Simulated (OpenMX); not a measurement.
YTe in OpenMX: the effect of dispersion

YTe:

```
Te Y
1.0
     4.29921    0.00000    0.00000
     2.14960    3.72322    0.00000
     2.14960    1.24107    3.51029
Te Y
1 1
Direct
  0.00000 0.00000 0.00000
  0.50000 0.50000 0.50000
```

Alike in all runs:

```yaml
Program: OpenMX 3.8.5
Task: single point
Functional: PBE
Potentials_or_basis: OpenMX 2013 PBE set, Te7.0-s3p2d2f1, Y8.0-s3p2d2, grid cutoff 500 Ry
k_mesh: 7 × 7 × 7
Occupations: fermi-dirac, width 0.05 eV
Spin: no spin polarisation
```

```csv
dispersion,pressure (GPa)
none,4.0
D3,?
D3(BJ),1.3
D4,1.6
```

Question: What does the run with dispersion D3 give?

Answer: Pressure 2.7 GPa.

Caveats: the basis of atomic orbitals isn't converged, which shifts pressures, moduli and gaps; pairwise dispersion overbinds metals, which lowers pressure and volume (some runs).

Run times: 4 timed runs behind this (inputs of 2 atoms) took 81 to 84 s of wall time each, on one thread of Arm Neoverse V2. The hosts were shared with other jobs.
